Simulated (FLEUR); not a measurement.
# Ni3Ge (Pm-3m) in FLEUR: notebook

The runs below take Ni3Ge through band structure, equation of state, with r2SCAN.

Everything below comes from runs of FLEUR MaX-R8.1 (later development tree). Logs are shortened: lines on timing, memory, paths and dates and some standing lists are left out, and cuts for length are marked.

## Step 1: The crystal as given

Symmetry: Pm-3m, No. 221, cubic system. Conventional cell: a = 3.530 Å, b = 3.530 Å, c = 3.530 Å, α = 90.00°, β = 90.00°, γ = 90.00°. Ge (site symmetry m-3m) has 12 Ni at 2.50 Å as nearest neighbours. Ni (site symmetry 4/mmm) is surrounded by 4 Ge at 2.50 Å and 8 Ni at 2.50 Å.

The cell comes from a database or a generator and needn't be the stable form of this composition.

## Step 2: Band structure, r2SCAN, collinear spin, ferromagnetic start

Input file inp.xml:

```xml
<?xml version="1.0" encoding="UTF-8" standalone="no"?>
<fleurInput fleurInputVersion="0.39">
   <comment>
      Ni3Ge                                                                                               
   </comment>
   <calculationSetup>
      <cutoffs Kmax="4.5" Gmax="13.9" GmaxXC="13.9" numbands="0"/>
      <scfLoop itmax="80" minDistance="0.0001" maxIterBroyd="30" imix="Anderson" alpha="0.05" precondParam="0.0" spinf="2.0" sdNocoIR="T"/>
      <coreElectrons ctail="F" frcor="F" kcrel="0" coretail_lmax="0"/>
      <xcFunctional name="LibXC" relativisticCorrections="F">
         <LibXCName exchange="mgga_x_r2scan" correlation="mgga_c_r2scan"/>
         <AuxGGA exchange="117" correlation="130"/>
      </xcFunctional>
      <magnetism jspins="2"/>
      <soc l_soc="F" theta="0.0" phi="0.0" spav="F"/>
      <expertModes spex="0" secvar="F"/>
      <geometryOptimization l_f="F" forcealpha="1.0" forcemix="BFGS" epsdisp="0.00001" epsforce="0.00001"/>
      <ldaU l_linMix="F" mixParam="0.05" spinf="1.0"/>
   </calculationSetup>
   <cell>
      <bzIntegration valenceElectrons="76.0" mode="hist" fermiSmearingEnergy="0.00183747">
         <kPointListSelection listName="default-1"/>
         <!-- k-points included here -->
         <xi:include xmlns:xi="http://www.w3.org/2001/XInclude" href="kpts.xml"> </xi:include>
      </bzIntegration>
[... 39 lines left out ...]
         <lo type="SCLO" l="1" n="3" eDeriv="0"/>
         <lo type="SCLO" l="1" n="3" eDeriv="1"/>
         <lo type="SCLO" l="2" n="3" eDeriv="2"/>
         <lo type="SCLO" l="3" n="4" eDeriv="2"/>
      </species>
   </atomSpecies>
   <atomGroups>
      <atomGroup species="Germanium (Ge)">
         <relPos label="                   1">.0000000000 .0000000000 .0000000000</relPos>
         <force calculate="T" relaxXYZ="TTT"/>
      </atomGroup>
      <atomGroup species="Nickel (Ni1.001">
         <relPos label="                   2">1.000/2.000 1.000/2.000 .0000000000</relPos>
         <relPos label="                   3">.0000000000 1.000/2.000 1.000/2.000</relPos>
         <relPos label="                   4">1.000/2.000 .0000000000 1.000/2.000</relPos>
         <force calculate="T" relaxXYZ="TTT"/>
      </atomGroup>
   </atomGroups>
   <output dos="F" band="F" slice="F">
      <checks vchk="F" cdinf="F"/>
      <bandDOS minEnergy="-.5*Htr" maxEnergy="0.5*Htr" sigma="0.015" storeEVData="T"/>
      <vacuumDOS vacdos="F" integ="F" star="F" nstars="0" locx1="0.0" locy1="0.0" locx2="0.0" locy2="0.0" nstm="0" tworkf="0.0"/>
      <unfoldingBand unfoldBand="F" supercellX="1" supercellY="1" supercellZ="1"/>
      <plotting iplot="0" polar="F">
         <plot TwoD="T" vec1="  1.0  0.0  0.0" vec2="  0.0  1.0  0.0" vec3="  0.0  0.0  1.0" zero="  0.0  0.0  0.0" file="plot"/>
      </plotting>
      <chargeDensitySlicing numkpt="0" minEigenval="0.0" maxEigenval="0.0" nnne="0" pallst="F"/>
      <specialOutput eonly="F"/>
      <moessbauerParams electricFieldGradient="T" isomerShift="T" coreHyperfine="T" valenceHyperfine="T"/>
      <magneticCircularDichroism mcd="F" energyLo="-10.0" energyUp="0.0"/>
   </output>
  <!-- We include the file relax.xml here to enable relaxations (see documentation) -->
  <xi:include xmlns:xi="http://www.w3.org/2001/XInclude" href="relax.xml"> <xi:fallback/> </xi:include>
</fleurInput>
```

Input file crystal.txt:

```
Ni3Ge
&input cartesian=F /
3.5303341067  0.0000000000  0.0000000000
0.0000000000  3.5303341067  0.0000000000
0.0000000000  0.0000000000  3.5303341067
1.8897261246
1.0 1.0 1.0

4
32 0.0000000000  0.0000000000  0.0000000000
28 0.5000000000  0.5000000000  0.0000000000 : 1.001
28 0.0000000000  0.5000000000  0.5000000000 : 1.001
28 0.5000000000  0.0000000000  0.5000000000 : 1.001

&kpt div1=8 div2=8 div3=8 gamma=T /
```

Input file inp.xml (bands):

```
<?xml version="1.0" encoding="UTF-8" standalone="no"?>
<fleurInput fleurInputVersion="0.39">
   <comment>
      Ni3Ge                                                                                               
   </comment>
   <calculationSetup>
      <cutoffs Kmax="4.5" Gmax="13.9" GmaxXC="13.9" numbands="0"/>
      <scfLoop itmax="80" minDistance="0.0001" maxIterBroyd="30" imix="Anderson" alpha="0.05" precondParam="0.0" spinf="2.0" sdNocoIR="T"/>
      <coreElectrons ctail="F" frcor="F" kcrel="0" coretail_lmax="0"/>
      <xcFunctional name="LibXC" relativisticCorrections="F">
         <LibXCName exchange="mgga_x_r2scan" correlation="mgga_c_r2scan"/>
         <AuxGGA exchange="117" correlation="130"/>
      </xcFunctional>
      <magnetism jspins="2"/>
      <soc l_soc="F" theta="0.0" phi="0.0" spav="F"/>
      <expertModes spex="0" secvar="F"/>
      <geometryOptimization l_f="F" forcealpha="1.0" forcemix="BFGS" epsdisp="0.00001" epsforce="0.00001"/>
      <ldaU l_linMix="F" mixParam="0.05" spinf="1.0"/>
   </calculationSetup>
   <cell>
      <bzIntegration valenceElectrons="76.0" mode="hist" fermiSmearingEnergy="0.00183747">
         <kPointListSelection listName="path-1"/>
         <!-- k-points included here -->
         <xi:include xmlns:xi="http://www.w3.org/2001/XInclude" href="kpts.xml"> </xi:include>
      </bzIntegration>
      <!-- symmetry operations included here -->
[... 38 lines left out ...]
         <lo type="SCLO" l="1" n="3" eDeriv="0"/>
         <lo type="SCLO" l="1" n="3" eDeriv="1"/>
         <lo type="SCLO" l="2" n="3" eDeriv="2"/>
         <lo type="SCLO" l="3" n="4" eDeriv="2"/>
      </species>
   </atomSpecies>
   <atomGroups>
      <atomGroup species="Germanium (Ge)">
         <relPos label="                   1">.0000000000 .0000000000 .0000000000</relPos>
         <force calculate="T" relaxXYZ="TTT"/>
      </atomGroup>
      <atomGroup species="Nickel (Ni1.001">
         <relPos label="                   2">1.000/2.000 1.000/2.000 .0000000000</relPos>
         <relPos label="                   3">.0000000000 1.000/2.000 1.000/2.000</relPos>
         <relPos label="                   4">1.000/2.000 .0000000000 1.000/2.000</relPos>
         <force calculate="T" relaxXYZ="TTT"/>
      </atomGroup>
   </atomGroups>
   <output dos="F" band="T" slice="F">
      <checks vchk="F" cdinf="F"/>
      <bandDOS minEnergy="-.5*Htr" maxEnergy="0.5*Htr" sigma="0.015" storeEVData="T"/>
      <vacuumDOS vacdos="F" integ="F" star="F" nstars="0" locx1="0.0" locy1="0.0" locx2="0.0" locy2="0.0" nstm="0" tworkf="0.0"/>
      <unfoldingBand unfoldBand="F" supercellX="1" supercellY="1" supercellZ="1"/>
      <plotting iplot="0" polar="F">
         <plot TwoD="T" vec1="  1.0  0.0  0.0" vec2="  0.0  1.0  0.0" vec3="  0.0  0.0  1.0" zero="  0.0  0.0  0.0" file="plot"/>
      </plotting>
      <chargeDensitySlicing numkpt="0" minEigenval="0.0" maxEigenval="0.0" nnne="0" pallst="F"/>
      <specialOutput eonly="F"/>
      <moessbauerParams electricFieldGradient="T" isomerShift="T" coreHyperfine="T" valenceHyperfine="T"/>
      <magneticCircularDichroism mcd="F" energyLo="-10.0" energyUp="0.0"/>
   </output>
  <!-- We include the file relax.xml here to enable relaxations (see documentation) -->
  <xi:include xmlns:xi="http://www.w3.org/2001/XInclude" href="relax.xml"> <xi:fallback/> </xi:include>
</fleurInput>
```

Potentials or basis: all-electron, FLAPW.

The run is started by

```
$ inpgen -f crystal.txt -profile fastHighL
$ # inp.xml edited to the form shown
$ fleur_MPI
$ fleur_MPI   # second run, on inp.xml (bands)
```

The log of the run:

```text
Welcome to FLEUR        (www.flapw.de)
      MaX-Release 8.1          (www.max-centre.eu)
 func_ids         498         497         498         497
 MetaGGA potential functional detected - V_tau will be computed
 Auxiliary Potential for radial basis: exchange=         117  correlation=         130
The functional 'Re-regularized SCAN exchange by Furness et al' is an exchange functional, it belongs to the 'MGGA' family and is defined in the reference(s):
[1] J. W. Furness, A. D. Kaplan, J. Ning, J. P. Perdew, and J. Sun.,  J. Phys. Chem. Lett. 11, 8208-8215 (2020)
[2] J. W. Furness, A. D. Kaplan, J. Ning, J. P. Perdew, and J. Sun.,  J. Phys. Chem. Lett. 11, 9248-9248 (2020)
The functional 'Re-regularized SCAN correlation by Furness et al' is a correlation functional, it belongs to the 'MGGA' family and is defined in the reference(s):
[1] J. W. Furness, A. D. Kaplan, J. Ning, J. P. Perdew, and J. Sun.,  J. Phys. Chem. Lett. 11, 8208-8215 (2020)
[2] J. W. Furness, A. D. Kaplan, J. Ning, J. P. Perdew, and J. Sun.,  J. Phys. Chem. Lett. 11, 9248-9248 (2020)
 Using same functional for VXC and EXC

 ========== k-point set info ==========
 Selected k-point list: default-1
 k-point list type: mesh
 8 x 8 x 8
 Number of k points: 35

 ------------Calculation Setup---------------------------
 Number of MPI-tasks      :            1
 Number of PE/node        :            1
 Number of OMP-threads    :            1
 Most efficient MPI parallelization for:
           1           5           7          35
 Additional eigenvalue parallelization possible
 Number of basis functions:          648
 Approximate size of matrices (H+S) per k-point:         0.006 GB
 --------------------------------------------------------
The functional 'Hammer, Hansen, and Norskov' is an exchange functional, it belongs to the 'GGA' family and is defined in the reference(s):
[1] B. Hammer, L. B. Hansen, and J. K. Nørskov.,  Phys. Rev. B 59, 7413 (1999)
The functional 'Perdew, Burke & Ernzerhof' is a correlation functional, it belongs to the 'GGA' family and is defined in the reference(s):
[1] J. P. Perdew, K. Burke, and M. Ernzerhof.,  Phys. Rev. Lett. 77, 3865 (1996)
[2] J. P. Perdew, K. Burke, and M. Ernzerhof.,  Phys. Rev. Lett. 78, 1396 (1997)
 Using same functional for VXC and EXC
 Using auxiliary GGA potential for the first iteration of MetaGGA calculation.
 Reset of history
 Reset of history
 Iteration:     1   Distance:      34.77701237 me/bohr^3
The functional 'Hammer, Hansen, and Norskov' is an exchange functional, it belongs to the 'GGA' family and is defined in the reference(s):
[1] B. Hammer, L. B. Hansen, and J. K. Nørskov.,  Phys. Rev. B 59, 7413 (1999)
The functional 'Perdew, Burke & Ernzerhof' is a correlation functional, it belongs to the 'GGA' family and is defined in the reference(s):
[1] J. P. Perdew, K. Burke, and M. Ernzerhof.,  Phys. Rev. Lett. 77, 3865 (1996)
[2] J. P. Perdew, K. Burke, and M. Ernzerhof.,  Phys. Rev. Lett. 78, 1396 (1997)
 Using same functional for VXC and EXC
 Iteration:     2   Distance:      31.61446731 me/bohr^3
The functional 'Hammer, Hansen, and Norskov' is an exchange functional, it belongs to the 'GGA' family and is defined in the reference(s):
[1] B. Hammer, L. B. Hansen, and J. K. Nørskov.,  Phys. Rev. B 59, 7413 (1999)
The functional 'Perdew, Burke & Ernzerhof' is a correlation functional, it belongs to the 'GGA' family and is defined in the reference(s):
[1] J. P. Perdew, K. Burke, and M. Ernzerhof.,  Phys. Rev. Lett. 77, 3865 (1996)
[2] J. P. Perdew, K. Burke, and M. Ernzerhof.,  Phys. Rev. Lett. 78, 1396 (1997)
 Using same functional for VXC and EXC
 Iteration:     3   Distance:      28.64423741 me/bohr^3
The functional 'Hammer, Hansen, and Norskov' is an exchange functional, it belongs to the 'GGA' family and is defined in the reference(s):
[1] B. Hammer, L. B. Hansen, and J. K. Nørskov.,  Phys. Rev. B 59, 7413 (1999)
The functional 'Perdew, Burke & Ernzerhof' is a correlation functional, it belongs to the 'GGA' family and is defined in the reference(s):
[1] J. P. Perdew, K. Burke, and M. Ernzerhof.,  Phys. Rev. Lett. 77, 3865 (1996)
[2] J. P. Perdew, K. Burke, and M. Ernzerhof.,  Phys. Rev. Lett. 78, 1396 (1997)
 Using same functional for VXC and EXC
 Iteration:     4   Distance:      22.70729605 me/bohr^3
The functional 'Hammer, Hansen, and Norskov' is an exchange functional, it belongs to the 'GGA' family and is defined in the reference(s):
[1] B. Hammer, L. B. Hansen, and J. K. Nørskov.,  Phys. Rev. B 59, 7413 (1999)
The functional 'Perdew, Burke & Ernzerhof' is a correlation functional, it belongs to the 'GGA' family and is defined in the reference(s):
[1] J. P. Perdew, K. Burke, and M. Ernzerhof.,  Phys. Rev. Lett. 77, 3865 (1996)
[2] J. P. Perdew, K. Burke, and M. Ernzerhof.,  Phys. Rev. Lett. 78, 1396 (1997)
 Using same functional for VXC and EXC
 Iteration:     5   Distance:       5.53494708 me/bohr^3
The functional 'Hammer, Hansen, and Norskov' is an exchange functional, it belongs to the 'GGA' family and is defined in the reference(s):
[1] B. Hammer, L. B. Hansen, and J. K. Nørskov.,  Phys. Rev. B 59, 7413 (1999)
The functional 'Perdew, Burke & Ernzerhof' is a correlation functional, it belongs to the 'GGA' family and is defined in the reference(s):
[1] J. P. Perdew, K. Burke, and M. Ernzerhof.,  Phys. Rev. Lett. 77, 3865 (1996)
[2] J. P. Perdew, K. Burke, and M. Ernzerhof.,  Phys. Rev. Lett. 78, 1396 (1997)
 Using same functional for VXC and EXC
 Iteration:     6   Distance:       4.58395590 me/bohr^3
The functional 'Hammer, Hansen, and Norskov' is an exchange functional, it belongs to the 'GGA' family and is defined in the reference(s):
[1] B. Hammer, L. B. Hansen, and J. K. Nørskov.,  Phys. Rev. B 59, 7413 (1999)
The functional 'Perdew, Burke & Ernzerhof' is a correlation functional, it belongs to the 'GGA' family and is defined in the reference(s):
[1] J. P. Perdew, K. Burke, and M. Ernzerhof.,  Phys. Rev. Lett. 77, 3865 (1996)
[2] J. P. Perdew, K. Burke, and M. Ernzerhof.,  Phys. Rev. Lett. 78, 1396 (1997)
 Using same functional for VXC and EXC
[... 110 lines left out ...]
[2] J. P. Perdew, K. Burke, and M. Ernzerhof.,  Phys. Rev. Lett. 78, 1396 (1997)
 Using same functional for VXC and EXC
 Iteration:    23   Distance:       0.00116887 me/bohr^3
The functional 'Hammer, Hansen, and Norskov' is an exchange functional, it belongs to the 'GGA' family and is defined in the reference(s):
[1] B. Hammer, L. B. Hansen, and J. K. Nørskov.,  Phys. Rev. B 59, 7413 (1999)
The functional 'Perdew, Burke & Ernzerhof' is a correlation functional, it belongs to the 'GGA' family and is defined in the reference(s):
[1] J. P. Perdew, K. Burke, and M. Ernzerhof.,  Phys. Rev. Lett. 77, 3865 (1996)
[2] J. P. Perdew, K. Burke, and M. Ernzerhof.,  Phys. Rev. Lett. 78, 1396 (1997)
 Using same functional for VXC and EXC
 Iteration:    24   Distance:       0.00079269 me/bohr^3
The functional 'Hammer, Hansen, and Norskov' is an exchange functional, it belongs to the 'GGA' family and is defined in the reference(s):
[1] B. Hammer, L. B. Hansen, and J. K. Nørskov.,  Phys. Rev. B 59, 7413 (1999)
The functional 'Perdew, Burke & Ernzerhof' is a correlation functional, it belongs to the 'GGA' family and is defined in the reference(s):
[1] J. P. Perdew, K. Burke, and M. Ernzerhof.,  Phys. Rev. Lett. 77, 3865 (1996)
[2] J. P. Perdew, K. Burke, and M. Ernzerhof.,  Phys. Rev. Lett. 78, 1396 (1997)
 Using same functional for VXC and EXC
 Iteration:    25   Distance:       0.00024672 me/bohr^3
The functional 'Hammer, Hansen, and Norskov' is an exchange functional, it belongs to the 'GGA' family and is defined in the reference(s):
[1] B. Hammer, L. B. Hansen, and J. K. Nørskov.,  Phys. Rev. B 59, 7413 (1999)
The functional 'Perdew, Burke & Ernzerhof' is a correlation functional, it belongs to the 'GGA' family and is defined in the reference(s):
[1] J. P. Perdew, K. Burke, and M. Ernzerhof.,  Phys. Rev. Lett. 77, 3865 (1996)
[2] J. P. Perdew, K. Burke, and M. Ernzerhof.,  Phys. Rev. Lett. 78, 1396 (1997)
 Using same functional for VXC and EXC
 Iteration:    26   Distance:       0.00013529 me/bohr^3
The functional 'Hammer, Hansen, and Norskov' is an exchange functional, it belongs to the 'GGA' family and is defined in the reference(s):
[1] B. Hammer, L. B. Hansen, and J. K. Nørskov.,  Phys. Rev. B 59, 7413 (1999)
The functional 'Perdew, Burke & Ernzerhof' is a correlation functional, it belongs to the 'GGA' family and is defined in the reference(s):
[1] J. P. Perdew, K. Burke, and M. Ernzerhof.,  Phys. Rev. Lett. 77, 3865 (1996)
[2] J. P. Perdew, K. Burke, and M. Ernzerhof.,  Phys. Rev. Lett. 78, 1396 (1997)
 Using same functional for VXC and EXC
 Iteration:    27   Distance:       0.00004240 me/bohr^3

 ********************************************************************
 Run finished successfully
 Stop message:
   all done
 ********************************************************************
```

Wall time 5.9 min (1 thread of Arm Neoverse V2, shared host); peak memory 0.14 GiB.

What came out:

| Item | Value |
| --- | --- |
| Free energy | -181288.5855 eV |
| Band gap along the path | none (metal or under the smearing width) |
| Net moment | 0.14 μB per cell |
| Site moments | Ge -0.01; Ni +0.06 μB |
| Valence electrons inside the program's atomic spheres | Ge 20.08; Ni 16.93 (radii Ge 2.18, Ni 2.18 bohr) |

Levels at the corners of the path, in eV from the Fermi level:
Spin up:
| point | band 35 | band 36 | band 37 | band 38 | band 39 | band 40 | band 41 | band 42 |
| --- | --- | --- | --- | --- | --- | --- | --- | --- |
| Γ | -0.74 | -0.74 | -0.41 | -0.05 | -0.05 | -0.05 | 4.27 | 7.11 |
| X | -1.40 | -1.27 | -0.69 | -0.05 | 3.71 | 3.71 | 5.11 | 5.93 |
| M | -1.36 | -1.19 | -1.03 | -1.01 | 0.56 | 0.56 | 5.89 | 6.87 |
| Γ | -0.74 | -0.74 | -0.41 | -0.05 | -0.05 | -0.05 | 4.27 | 7.11 |
| R | -1.25 | -1.25 | -0.66 | -0.30 | -0.30 | -0.30 | 0.77 | 4.36 |
| X | -1.40 | -1.27 | -0.69 | -0.05 | 3.71 | 3.71 | 5.11 | 5.93 |
| M | -1.36 | -1.19 | -1.03 | -1.01 | 0.56 | 0.56 | 5.89 | 6.87 |
| R | -1.25 | -1.25 | -0.66 | -0.30 | -0.30 | -0.30 | 0.77 | 4.36 |
Spin down:
| point | band 35 | band 36 | band 37 | band 38 | band 39 | band 40 | band 41 | band 42 |
| --- | --- | --- | --- | --- | --- | --- | --- | --- |
| Γ | -0.72 | -0.72 | -0.33 | 0.10 | 0.10 | 0.10 | 4.28 | 7.13 |
| X | -1.29 | -1.22 | -0.66 | 0.11 | 3.73 | 3.73 | 5.10 | 5.94 |
| M | -1.35 | -1.15 | -0.97 | -0.89 | 0.66 | 0.66 | 5.90 | 6.86 |
| Γ | -0.72 | -0.72 | -0.33 | 0.10 | 0.10 | 0.10 | 4.28 | 7.13 |
| R | -1.21 | -1.21 | -0.68 | -0.17 | -0.17 | -0.17 | 0.80 | 4.42 |
| X | -1.29 | -1.22 | -0.66 | 0.11 | 3.73 | 3.73 | 5.10 | 5.94 |
| M | -1.35 | -1.15 | -0.97 | -0.89 | 0.66 | 0.66 | 5.90 | 6.86 |
| R | -1.21 | -1.21 | -0.68 | -0.17 | -0.17 | -0.17 | 0.80 | 4.42 |

Core levels (eV from the Fermi level):
```tsv
atom	levels
1 Ge	1s1/2 -10953.9, 2s1/2 -1366.1, 2p1/2 -1214.3, 2p3/2 -1182.4
2 Ni	1s1/2 -8202.9, 2s1/2 -973.1, 2p1/2 -847.5, 2p3/2 -830.0
3 Ni	1s1/2 -8202.9, 2s1/2 -973.1, 2p1/2 -847.5, 2p3/2 -830.0
4 Ni	1s1/2 -8202.9, 2s1/2 -973.1, 2p1/2 -847.5, 2p3/2 -830.0
```

Caveat: the meta-GGA is that of a development version, with a GGA for the radial functions and cores and without core tails.

[end of part 1 of 2]
